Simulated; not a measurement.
**Structure optimisation: yttrium, hcp**

Level of theory: DFT, BLYP, plane waves (420 eV) with PAW, scalar-relativistic. (PAW data from PBE, frozen cores regenerated.)

k-point mesh 10×10×6, Fermi-Dirac smearing 0.1 eV, no spin polarisation. Cell and atoms relax.

Starting structure:

```
CELL_PARAMETERS angstrom
3.64740 0.00000 0.00000
-1.82370 3.15874 0.00000
0.00000 0.00000 5.73060
ATOMIC_POSITIONS crystal
Y 0.33333 0.66667 0.25000
Y 0.66667 0.33333 0.75000
```

The pressure at the start is 0.9 GPa. By how much does the volume change?

From 33.01 to 33.80 Å³ per atom, 2.4 %. The final cell has a = 3.685 Å, c = 5.748 Å (c/a = 1.560).

How much energy does the relaxation gain?

2.5 meV per atom.

Path of the relaxation (the plane waves are chosen anew near the end, which can shift the energy a little):

| step | E − E(final) (meV/atom) | V (Å³/atom) | P (GPa) | max force (eV/Å) |
| --- | --- | --- | --- | --- |
| 0 | 2.50 | 33.012 | 0.94 | 0.000 |
| 1 | 0.06 | 33.807 | -0.01 | 0.000 |
| 2 | 0.02 | 33.805 | -0.01 | 0.000 |
| 3 | 0.00 | 33.805 | -0.01 | 0.000 |

Run time: the BLYP relaxation behind this (2 atoms in its input) needed 13 s on one thread (processor not recorded). The program was a development build.
